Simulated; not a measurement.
Self-consistent states of CuF₂ (P2_1/c)

Level of theory: LDA+U, U = 6.0 eV, J = 0.7 eV (Liechtenstein form) on Cu d, fully localised double counting, scalar-relativistic datasets, 420 eV, PAW set soft_2 (made for PBE), 7×4×4 mesh, Gaussian smearing of 0.05 eV; plane-wave PAW code unnamed.

```
Cu F
1.0
     3.30900    0.00000    0.00000
     0.00000    4.56900    0.00000
    -2.77045    0.00000    4.59082
Cu F
2 4
Direct
  0.00000 0.00000 0.00000
  0.00000 0.50000 0.50000
  0.25580 0.29680 0.29510
  0.74420 0.79680 0.20490
  0.74420 0.70320 0.70490
  0.25580 0.20320 0.79510
```

The structure is that of a cell as deposited in COD, unrelaxed.

Cell and atoms stay fixed, and the cell was started in 11 ways, without spin–orbit coupling. The starts were built for 9 d electrons on Cu, a formal count that the converged states needn't keep. Starting moments of the plain starts: Cu1 1.00; Cu2 1.00 μB (atoms counted from 1).

Energies count from the lowest free state found; constrained states (a lock kept on the moments, or spin off) can lie above or below free ones. A natural orbital (eigenvector of a shell's occupation matrix) is counted as filled above 0.75 (0.9 in a metal) and as partly filled from 0.35 up to that; ↑ and ↓ are the spin channels.

| state | reached from | ΔE (meV/atom) | gap (eV) | P (GPa) | cell spin moment (μB) | site spin moments (μB) | shell filling | Hubbard energy (eV/cell) | flags |
| --- | --- | --- | --- | --- | --- | --- | --- | --- | --- |
| 1 | random orbitals: random mixtures, high spin (draw 2); random orbitals: single harmonics, high spin (draw 6); random orbitals: single harmonics, high spin (draw 4); 8 more | 0.0 | 1.71 | -7.0 | 2.00 | Cu 0.76; F 0.11 | Cu 5↑ 4↓, 9.21 e | 1.26 | – |

The lowest free state (state 1) has a gap of 1.71 eV and a whole-number cell moment of 2 μB, as a collinear insulator must have. Its natural occupations are Cu1 spin up: 0.99 0.99 1.00 1.00 1.00; Cu1 spin down: 0.26 0.99 1.00 1.00 1.00; Cu2 spin up: 0.99 0.99 1.00 1.00 1.00; Cu2 spin down: 0.26 0.99 1.00 1.00 1.00. Since all bands are wholly filled or empty, the fractional occupations (0.26) come from mixing of the shell with the neighbours' orbitals (covalency), not from partly filled bands.

All 11 free starts end within 3 meV/atom of the lowest, so here the result hardly hangs on the start.

No start opposed the Cu moments among themselves, so such orders weren't tried.

Opposed moments on the two ions of this cell turn none of the 2 nearest magnetic neighbours at 3.31 Å against each other, so an order that turns all of them can't form here.

In the lowest free state the fixed cell carries a pressure of -7.0 GPa (the cell is larger than this level of theory would relax to); relaxing would change energies and could change the order of close states.

The lowest state found needn't be the ground state of this level of theory. U wasn't fitted or computed for this material, so the results show what this U gives and needn't match the real solid. A gap on the mesh alone may shrink between mesh points.

Cost: 11 timed runs behind this (inputs of 6 atoms) needed 6.2 to 62 s of wall time each (median 29 s), on 4 threads of Arm Neoverse V2. Launch command: `dft run input.yaml --threads 4 --pin off --max-ram 6144MiB --backend cpu --events-out ev --progress --plain --runs-dir out`. The hosts were shared, so the times are rough. The program was a development build.
